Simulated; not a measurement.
**Al2O3: work and stress of cleavage**

Method: DFT LDA, scalar-relativistic, plane waves, PAW. Cutoff 420 eV, Γ-centred 8×5×3 k-points, Gaussian smearing of 0.05 eV. No spin polarisation. Energies are free energies at this smearing, counted from the undisturbed cell; pressure is positive in compression.

The starting cell (relaxed at this level; this form isn't the usual structure):

```yaml
crystal:
  lattice:
    - [0.00000, 0.00000, -2.97459]
    - [-4.59259, 0.00000, 0.00000]
    - [0.00000, 9.57312, 0.00000]
  atoms:
    - { symbol: Al, position: [0.50000, 0.58612, 0.74650] }
    - { symbol: Al, position: [0.50000, 0.41388, 0.08450] }
    - { symbol: Al, position: [0.00000, 0.08612, 0.58450] }
    - { symbol: Al, position: [0.00000, 0.91388, 0.24650] }
    - { symbol: O, position: [0.50000, 0.26844, 0.63819] }
    - { symbol: O, position: [0.00000, 0.00000, 0.41550] }
    - { symbol: O, position: [0.00000, 0.23156, 0.13819] }
    - { symbol: O, position: [0.00000, 0.76844, 0.69281] }
    - { symbol: O, position: [0.50000, 0.73156, 0.19281] }
    - { symbol: O, position: [0.50000, 0.50000, 0.91550] }
```

The cut lies on the cell's a–b face, a (0 1 0) plane (indices in the standard cell, whose axes needn't be the Cartesian ones shown) of area 13.66 Å², between layers 1.62 Å apart. Vector c is lengthened by d along the normal with the atoms' Cartesian places fixed: one unrelaxed cut a cell. The traction is positive where the two halves pull on each other.

| d (Å) | energy (J/m²) | traction (GPa) |
| --- | --- | --- |
| -0.30 | 2.66 | -229.9 |
| -0.15 | 0.50 | -75.8 |
| 0.00 | 0.00 | 0.0 |
| 0.25 | 0.74 | 48.4 |
| 0.50 | 2.11 | 57.6 |
| 0.75 | 3.51 | 53.5 |
| 1.00 | 4.70 | 41.2 |
| 1.50 | 6.16 | 19.6 |
| 2.00 | 6.82 | 8.5 |
| 3.00 | 7.27 | 2.3 |
| 4.50 | 7.47 | 0.8 |
| 6.00 | 7.55 | 0.4 |

Task: What are the work of separation and the cleavage stress, and do they fit the universal binding curve?

Result: The energy levels off near W ≈ 7.55 J/m² (the traction is down to 0.4 GPa), the energy of the two unrelaxed faces, 3.78 J/m² each on average. The largest sampled traction is 57.6 GPa at d = 0.50 Å, and a parabola through it and its two neighbours peaks at σ_max ≈ 57.9 GPa, d ≈ 0.55 Å. The curve E = W[1 − (1 + d/ℓ)exp(−d/ℓ)] peaks in traction at d = ℓ with σ_max = W/(eℓ); with 1 J/m² per Å = 10 GPa this W and σ_max give ℓ = 0.48 Å. A parabola through that curve at the same three d peaks at 0.52 Å, against 0.55 Å here, a fair fit. The cut parts unlike faces (O and Al); in an ionic crystal that makes them polar, and the energy then depends on the thickness of the slab. The opened faces are metallic here, and spin polarisation, left out, could lower W. Real crystals break at far lower stress, because cracks concentrate it, and on the plane of lowest W, which needn't be this one.

The cut is rigid; relaxing the faces lowers these energies and usually the stresses.

The gap closes along the scan, which can put kinks into the curve.

Cost: 12 runs of about 3 core-minutes in all, on Intel Xeon Platinum 8488C (Sapphire Rapids) (shared hosts).